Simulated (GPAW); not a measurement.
Runs of GPAW 26.7.0 on TiRh. The structure is cubic, space group Pm-3m (No. 221). Conventional cell: a = 3.115 Å, b = 3.115 Å, c = 3.115 Å, α = 90.00°, β = 90.00°, γ = 90.00°. Rh (site symmetry m-3m) has 8 Ti at 2.70 Å as nearest neighbours. Around Ti (site symmetry m-3m) lie 8 Rh at 2.70 Å. The cell comes from a database or a generator and needn't be the stable form of this composition.

| task | level | cell | maxiter | convergence | kernel | eta | response ecut | other keys | mesh quality | gap on the mesh (eV) | pressure (GPa) |
| --- | --- | --- | --- | --- | --- | --- | --- | --- | --- | --- | --- |
| single point | PBE | Pm-3m, 15.12 Å³/atom | 120 | default | - | - | - | - | not flagged | none | (a) |
| energy-loss spectrum | r2SCAN | Pm-3m, 15.12 Å³/atom | 80 | - | ALDA | 0.05 eV | 120 eV | several, not listed | coarse | none | - |
| optical spectrum | PBE | Pm-3m, 16.02 Å³/atom | 150 | - | RPA | 0.1 eV | 50 eV | - | not flagged | none | - |
| single point | r2SCAN | Pm-3m, 15.12 Å³/atom | 120 | default | - | - | - | - | not flagged | none | -3.3 |

Alike in all rows: potentials or basis GPAW PAW data sets (gpaw-data 1.2.1), pw; no spin polarisation; k mesh 7 × 7 × 7; cutoff (eV) 500; smearing fermi-dirac 0.05 eV.

Task: Estimate the missing entries.

Result: (a) -0.4.

Caveats: some runs use coarse meshes; the cutoff is short for stress and forces, so pressures can be off by a GPa or more (some runs); the PAW data sets were made with another functional, which shifts forces and pressure a little (some runs); the highest transitions drop out of the frequency grid (some runs); response on these states lacks terms of the Hamiltonian (some runs); the Lanczos chain is short for so many electrons, so humps in the spectrum may be artefacts (some runs); the intraband term hangs on this k mesh (some runs); the long-wavelength limit can be off by several per cent where d states take part (some runs).

A k mesh can miss the band edges, and the runs leave out spin-orbit coupling on Rh.

A gap of «none» marks a metal or a gap under the smearing width.

Cost: 4 timed runs behind this (inputs of 2 atoms) needed 11 s to 5.1 min of wall time each, on one thread of Arm Neoverse V1 or Intel Xeon Platinum 8259CL (Skylake/Cascade Lake). Of these: PBE single point, 11 s; r2SCAN single point, 53 s. Each time covers all that its run computed. The hosts were shared with other jobs, which can slow a run.
